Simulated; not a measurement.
# Mg2Ge (Fm-3m): further runs, part 2 of 2

The steps go on from the part before.

### Step 3. Band structure, HSE03

input

```
crystal:
  lattice:
    - [0.0, 3.189, 3.189]
    - [3.189, 0.0, 3.189]
    - [3.189, 3.189, 0.0]
  atoms:
    - { symbol: Ge, position: [0.0, 0.0, 0.0] }
    - { symbol: Mg, position: [0.75, 0.75, 0.75] }
    - { symbol: Mg, position: [0.25, 0.25, 0.25] }
hamiltonian:
  xc: { exchange: pbe, correlation: pbe, exx: { coeff: 0.25, omega: 0.3 } }
  pseudopotentials: { kind: paw }
kpoints:
  mp_grid: { grid: [4, 4, 4] }
  band_path:
    path:
      - [[0.0, 0.0, 0.0], [0.5, 0.0, 0.5], [0.5, 0.25, 0.75], [0.375, 0.375, 0.75], [0.0, 0.0, 0.0], [0.5, 0.5, 0.5], [0.625, 0.25, 0.625], [0.5, 0.25, 0.75], [0.5, 0.5, 0.5], [0.375, 0.375, 0.75]]
      - [[0.625, 0.25, 0.625], [0.5, 0.0, 0.5]]
    npoints: 4
scf:
  occupations: { method: fermi_dirac, width: 0.05 }
  n_extra_bands: 7
output:
  forces: true
  stress: true
  eigenvalues: true
  fatbands: false
```

Potentials or basis: built-in PAW.

Output:

```text
Warning: output.stress: scf.convergence.dr2_threshold = 1e-7 eV (the SCF's general default) is looser than the 3e-10 eV advised for a printed stress (1e-10 eV for each atom of the cell: 3). What an SCF threshold leaves in a stress goes as its square root, and in the free energy as the threshold itself, and one threshold admits the most on a small cell: of the crystals measured, under no hybrid functional and no lock of the moments, on runs that ended without the residual-converged pass, on stresses that held no estimate of that error, the worst erred by over 100 MPa in a component at 1e-7 eV an atom and by under 5 at 1e-10. Set scf.convergence.dr2_threshold to 3e-10 eV or tighter. The threshold is an SCF's pass mark: one that does not reach it within its budget of iterations ends unconverged, or closes short of it on a stop that the run arms, and scf.convergence.dr2_threshold's page says what that costs each kind of run
Warning: output.stress: scf.exx.energy_threshold = 1e-6 eV is looser than the 3e-8 eV advised for a stress under a hybrid functional (1e-8 eV for each atom of the cell: 3). Every SCF of the exchange loop can meet its threshold on dr2 while the loop round them stops early: no threshold on dr2 bounds what that leaves in the stress. Set scf.exx.energy_threshold to 3e-8 eV or tighter. The threshold is the loop's pass mark: a loop that does not reach it within its budget of cycles ends unconverged, and scf.exx.energy_threshold's page has the law
scf.n_extra_bands = 7 over 17 filled bands (N_el = 34.0): the run solves 24 bands
GPUs: using 1 of 1 available (devices: 1).
Engine: dft, x86_64-unknown-linux-gnu
Pseudopotentials: kind: paw
Pseudopotential: Ge, paw, valence charge 14, recommended cutoff 420 eV (normal), Ge.paw
Pseudopotential: Mg, paw, valence charge 10, recommended cutoff 420 eV (normal), Mg.paw
Functional definition: unnamed
  parameter a_1 = 0.25
  parameter omega_1 = 0.3/angstrom
  exchange = pbe_x + (-a_1)*pbe_x_sr(omega_1) + a_1*exact_x_sr(omega_1)
  correlation = pbe_c
device memory: the entry about to start is reckoned to put 0.8 GiB on a device that reports 63.5 GiB free (of which the cap on the GPU budget leaves the run 18.0 GiB)
GPU FFT provider: cuFFT
GPU libraries: cuBLAS 13.8.2, cuFFT 12.4.0, cuSOLVER 12.3.4
Crystal: 3 atoms, lattice volume = 64.862 Å³
Basis set: ecut = 420 eV, 1243 PW (Γ), exchange–correlation on 64×64×64 points (8 copies of the dense FFT grid, shifted against one another)
Bands: 24, of which v1, the nominal top of the filled ones, is band 17 counted from 1 (16 counted from 0)
Symmetry: 48 space group operations
Space group: Fm-3m (ITA 225), of the structure as read, at distance tolerance 4.0e-5 Å
k-points: 8 of 64
Non-local potential: Ge, projectors of the file, l = 0: 2, l = 1: 2, l = 2: 3, l = 3: 1
Non-local potential: Mg, projectors of the file, l = 0: 3, l = 1: 2, l = 2: 1
PAW form: soft (Blöchl's): semilocal exchange-correlation on the pseudo side does not see the compensation charge
PAW frozen core: Ge, regenerated for the run's functional, and the local potential with it (the file was generated under x = pbe(κ = 0.804, μ = 0.2195149727645171), c = pbe(β = 0.06672455060314922))
[... 58 lines left out ...]
hybrid SCF converged: 2 outer / 10 inner (+10 warm-up), last move |dexx| = 2.75e-7 eV, tail = 2.55e-8 eV
Stability not checked: this state was not tested for a lower state beside it, because the functional holds exact exchange (a hybrid, or Hartree-Fock), whose exchange loop this test does not read (fock_operator; see scf.lower_state_search)
Free energy (F): -8144.755492 eV
Frozen-core exchange: fock
Harris-Foulkes:  -8144.755492 eV  (|F-HF|=4.64e-10)
Internal energy: -8144.754610 eV  (E = F + TS)
E sigma→0 (E₀):  -8144.755051 eV
Entropy (-TS):   -0.000882 eV (-0.294 meV/atom)
Fermi energy:    6.955634 eV
--- Per-component energies (eV) ---
  E_band       = -949.895868
  E_kinetic    = 263.084099
  E_local      = -5740.345089  (includes V_loc(G=0)·N_el)
  E_nonlocal   = 609.168499
  E_hartree    = 2266.474855
  E_xc         = -111.033752
  E_vxc        = -115.082866  (∫ρ·V_xc dr)
  E_exx        = -150.848421  (= α·E_x^exact, valence–valence)
  E_paw        = -2478.280138  (= ΣΔE_a)
  E_vpaw       = -197.975121  (= ΣTr[D̂ρ^β])
  E_aug_tail   = 0.000324  (compensation charges beyond the density's cutoff)
  E_ewald      = -2802.530551
  E_core_change = -0.444436  (= ΣΔE_core)
  E_smearing   = -0.000882  (= −TS)
  E_closure    = 0.000001  (closes the sum)
  Σ components = -8144.755492   (vs F -8144.755492, Δ=0.00e0)
--- Forces (eV/Å), atoms counted from 1 ---
  atom   1  Ge    -0.00000000    -0.00000000     0.00000000
  atom   2  Mg     0.00000000     0.00000000    -0.00000000
  atom   3  Mg     0.00000000    -0.00000000    -0.00000000
  max |Σ_I F_I| component: 8.33e-17 eV/Å
--- Stress (GPa, compression-positive) ---
        0.136087      -0.000000      -0.000000
       -0.000000       0.136087       0.000000
       -0.000000      -0.000000       0.136087
  P = ⅓ Tr σ = 0.1361 GPa (1.361 kbar)
--- Band table (eV; the first three rows and the last of 8) ---
  k-point 0: bands = ["-74.5553", "-74.5521", "-39.4559", "-39.4559", "-39.4559", "-39.4425", "-39.4425", "-39.4425", "-19.8084", "-19.8084", "-19.8084", "-19.7947", "-19.7947", "-3.9375", "6.7584", "6.7584", "6.7584", "8.3646", "9.9889", "9.9889", "9.9889", "13.3993", "13.3993", "13.6889"]
  k-point 1: bands = ["-74.5548", "-74.5526", "-39.4543", "-39.4540", "-39.4540", "-39.4449", "-39.4446", "-39.4446", "-19.8084", "-19.8079", "-19.8079", "-19.7946", "-19.7946", "-3.3758", "3.5670", "6.2805", "6.2805", "8.6333", "10.4429", "10.4429", "12.1279", "12.5580", "12.5580", "13.3006"]
  k-point 2: bands = ["-74.5537", "-74.5537", "-39.4502", "-39.4498", "-39.4495", "-39.4495", "-39.4492", "-39.4492", "-19.8084", "-19.8074", "-19.8074", "-19.7944", "-19.7944", "-2.5195", "1.4863", "5.9616", "5.9616", "8.2223", "9.9055", "9.9055", "12.1061", "15.5516", "15.5516", "16.0029"]
  k-point 7: bands = ["-74.5537", "-74.5537", "-39.4593", "-39.4590", "-39.4496", "-39.4496", "-39.4404", "-39.4403", "-19.8081", "-19.8081", "-19.8064", "-19.7949", "-19.7940", "-1.9514", "2.7894", "2.7894", "3.8546", "9.8925", "11.0215", "11.0496", "11.0496", "16.0015", "16.0015", "17.0632"]
```

bands.tsv:

```text
# k_distance	band_0	band_1	band_2	band_3	band_4	band_5	band_6	band_7	band_8	band_9	band_10	band_11	band_12	band_13	band_14	band_15	band_16	band_17	band_18	band_19	band_20	band_21	band_22	band_23
# fermi_ev = 6.955638
[... 58 lines left out ...]
6.149622	-81.509763	-81.508838	-46.415731	-46.413195	-46.413141	-46.397345	-46.397279	-46.395384	-26.765119	-26.762208	-26.762106	-26.750827	-26.749319	-8.936533	-4.990163	-3.057364	-2.292759	0.465727	1.505683	7.701760	7.710783	8.135129	8.403993	11.167686
6.236696	-81.509824	-81.508775	-46.415852	-46.413600	-46.413586	-46.396878	-46.396861	-46.395303	-26.765298	-26.762078	-26.762051	-26.750897	-26.749250	-8.940551	-5.081352	-2.597129	-2.363096	0.312489	0.880058	8.229384	8.229945	8.846625	9.132314	10.511141
6.323770	-81.509847	-81.508753	-46.415893	-46.413736	-46.413736	-46.396721	-46.396721	-46.395275	-26.765360	-26.762031	-26.762031	-26.750922	-26.749230	-8.942996	-5.111839	-2.386713	-2.386713	0.197266	0.679394	8.464091	8.464091	9.384634	9.788932	9.949488
```

Wall time 29 s (1 × NVIDIA H100 80GB HBM3 with 2 threads of AMD EPYC 7R13 (Zen 3), shared host); peak memory 1.6 GiB.

Results:

```yaml
Free_energy: -8144.7555 eV
Pressure: 0.1 GPa
Band_gap_on_the_k_mesh: 0.39 eV, indirect (least direct gap 1.61 eV)
Band_gap_along_the_path: 0.39 eV, indirect (least direct gap 1.61 eV)
```

Levels at the corners of the path, in eV from the valence-band top:
```csv
point,band 13,band 14,band 15,band 16,band 17,band 18,band 19,band 20,band 21,band 22
Γ,-26.55,-10.70,0.00,0.00,0.00,1.61,3.23,3.23,3.23,6.64
X,-26.55,-8.75,-4.91,-2.19,-2.19,0.39,0.88,8.66,8.66,9.58
W,-26.55,-8.71,-3.97,-3.97,-2.90,3.13,4.26,4.29,4.29,9.24
K,-26.55,-8.77,-4.43,-3.78,-1.82,1.02,3.57,6.68,6.73,7.00
Γ,-26.55,-10.70,0.00,0.00,0.00,1.61,3.23,3.23,3.23,6.64
L,-26.55,-9.28,-5.27,-0.80,-0.80,1.46,3.15,3.15,5.35,8.79
U,-26.55,-8.77,-4.43,-3.78,-1.82,1.02,3.57,6.68,6.73,7.00
W,-26.55,-8.71,-3.97,-3.97,-2.90,3.13,4.26,4.29,4.29,9.24
L,-26.55,-9.28,-5.27,-0.80,-0.80,1.46,3.15,3.15,5.35,8.79
K,-26.55,-8.77,-4.43,-3.78,-1.82,1.02,3.57,6.68,6.73,7.00
U,-26.55,-8.77,-4.43,-3.78,-1.82,1.02,3.57,6.68,6.73,7.00
X,-26.55,-8.75,-4.91,-2.19,-2.19,0.39,0.88,8.66,8.66,9.58
```

Caveat: the k mesh is coarse (spacing up to 0.43 Å⁻¹), so the values aren't converged, least of all with exact exchange; the PAW data sets come from PBE, with cores solved anew for the run's functional, which leaves a small shift of forces and pressure; the thresholds are loose for stress.

### Step 4. Band structure, HSEsol

input, as its differences from that of step 3:

```diff
@@ -10,3 +10,6 @@
 hamiltonian:
-  xc: { exchange: pbe, correlation: pbe, exx: { coeff: 0.25, omega: 0.3 } }
+  xc:
+    exchange: hjs_pbesol
+    correlation: pbesol
+    exx: { coeff: 0.25, omega: 0.207 }
   pseudopotentials: { kind: paw }
@@ -27 +30,5 @@
   fatbands: false
+  write_density: true
+  write_potential: true
+  elf: true
+  volumetric_format: npy
```

Potentials or basis: built-in PAW.

Output:

```text
Warning: output.stress: scf.convergence.dr2_threshold = 1e-7 eV (the SCF's general default) is looser than the 3e-10 eV advised for a printed stress (1e-10 eV for each atom of the cell: 3). What an SCF threshold leaves in a stress goes as its square root, and in the free energy as the threshold itself, and one threshold admits the most on a small cell: of the crystals measured, under no hybrid functional and no lock of the moments, on runs that ended without the residual-converged pass, on stresses that held no estimate of that error, the worst erred by over 100 MPa in a component at 1e-7 eV an atom and by under 5 at 1e-10. Set scf.convergence.dr2_threshold to 3e-10 eV or tighter. The threshold is an SCF's pass mark: one that does not reach it within its budget of iterations ends unconverged, or closes short of it on a stop that the run arms, and scf.convergence.dr2_threshold's page says what that costs each kind of run
[... 118 lines left out ...]
--- Band table (eV; the first three rows and the last of 8) ---
  k-point 0: bands = ["-74.5508", "-74.5476", "-39.6075", "-39.6075", "-39.6075", "-39.5941", "-39.5941", "-39.5941", "-20.0549", "-20.0549", "-20.0549", "-20.0409", "-20.0409", "-4.2198", "6.6216", "6.6216", "6.6216", "8.3077", "10.0079", "10.0079", "10.0079", "13.4699", "13.4699", "13.7534"]
  k-point 1: bands = ["-74.5503", "-74.5480", "-39.6060", "-39.6057", "-39.6057", "-39.5965", "-39.5962", "-39.5962", "-20.0549", "-20.0544", "-20.0544", "-20.0408", "-20.0408", "-3.6556", "3.3649", "6.1381", "6.1381", "8.6207", "10.4677", "10.4677", "12.1319", "12.6055", "12.6055", "13.3327"]
  k-point 2: bands = ["-74.5492", "-74.5491", "-39.6019", "-39.6014", "-39.6012", "-39.6012", "-39.6009", "-39.6009", "-20.0549", "-20.0539", "-20.0539", "-20.0407", "-20.0407", "-2.7915", "1.2359", "5.8118", "5.8118", "8.2136", "9.9227", "9.9227", "12.1028", "15.6189", "15.6189", "16.0526"]
  k-point 7: bands = ["-74.5491", "-74.5491", "-39.6111", "-39.6109", "-39.6013", "-39.6013", "-39.5920", "-39.5918", "-20.0545", "-20.0545", "-20.0529", "-20.0411", "-20.0402", "-2.2195", "2.5816", "2.5816", "3.6629", "9.8817", "11.0389", "11.0914", "11.0914", "16.0590", "16.0590", "17.1597"]
```

Wall time 28 s (1 × NVIDIA H100 80GB HBM3 with 2 threads of AMD EPYC 7R13 (Zen 3), shared host); peak memory 1.7 GiB.

What came out:

```
Free energy             : -8098.6850 eV
Pressure                : -1.0 GPa
Band gap on the k mesh  : 0.48 eV, indirect (least direct gap 1.69 eV)
Band gap along the path : 0.48 eV, indirect (least direct gap 1.69 eV)
```

Levels at the corners of the path, in eV from the valence-band top:
```tsv
point	band 13	band 14	band 15	band 16	band 17	band 18	band 19	band 20	band 21	band 22
Γ	-26.66	-10.84	0.00	0.00	0.00	1.69	3.39	3.39	3.39	6.85
X	-26.66	-8.88	-5.01	-2.23	-2.23	0.48	1.02	8.85	8.85	9.81
W	-26.66	-8.84	-4.04	-4.04	-2.96	3.26	4.42	4.47	4.47	9.44
K	-26.66	-8.90	-4.51	-3.86	-1.86	1.13	3.73	6.86	6.89	7.21
Γ	-26.66	-10.84	0.00	0.00	0.00	1.69	3.39	3.39	3.39	6.85
L	-26.66	-9.41	-5.39	-0.81	-0.81	1.59	3.30	3.30	5.48	9.00
U	-26.66	-8.90	-4.51	-3.86	-1.86	1.13	3.73	6.86	6.89	7.21
W	-26.66	-8.84	-4.04	-4.04	-2.96	3.26	4.42	4.47	4.47	9.44
L	-26.66	-9.41	-5.39	-0.81	-0.81	1.59	3.30	3.30	5.48	9.00
K	-26.66	-8.90	-4.51	-3.86	-1.86	1.13	3.73	6.86	6.89	7.21
U	-26.66	-8.90	-4.51	-3.86	-1.86	1.13	3.73	6.86	6.89	7.21
X	-26.66	-8.88	-5.01	-2.23	-2.23	0.48	1.02	8.85	8.85	9.81
```

Caveat: the k mesh is coarse (spacing up to 0.43 Å⁻¹), so the values aren't converged, least of all with exact exchange; the PAW data sets come from PBE, with cores solved anew for the run's functional, which leaves a small shift of forces and pressure; the thresholds are loose for stress.

### Step 5. The runs side by side

```csv
level,gap on the mesh (eV),pressure (GPa)
HSE06,0.52,0.0
HSE03,0.39,0.1
HSEsol,0.48,-1.0
```

Alike in all rows: task band structure; potentials or basis built-in PAW; no spin polarisation; cell as given; k mesh 4 × 4 × 4; cutoff (eV) 420; smearing fermi-dirac 0.05 eV; the mesh is coarse, so values aren't converged.

Caveats: all runs use coarse meshes; the PAW data sets come from PBE, with cores solved anew for the run's functional, which leaves a small shift of forces and pressure; the thresholds are loose for stress.

Total energies depend on the potentials used, so only differences within one code and one set of settings carry meaning.
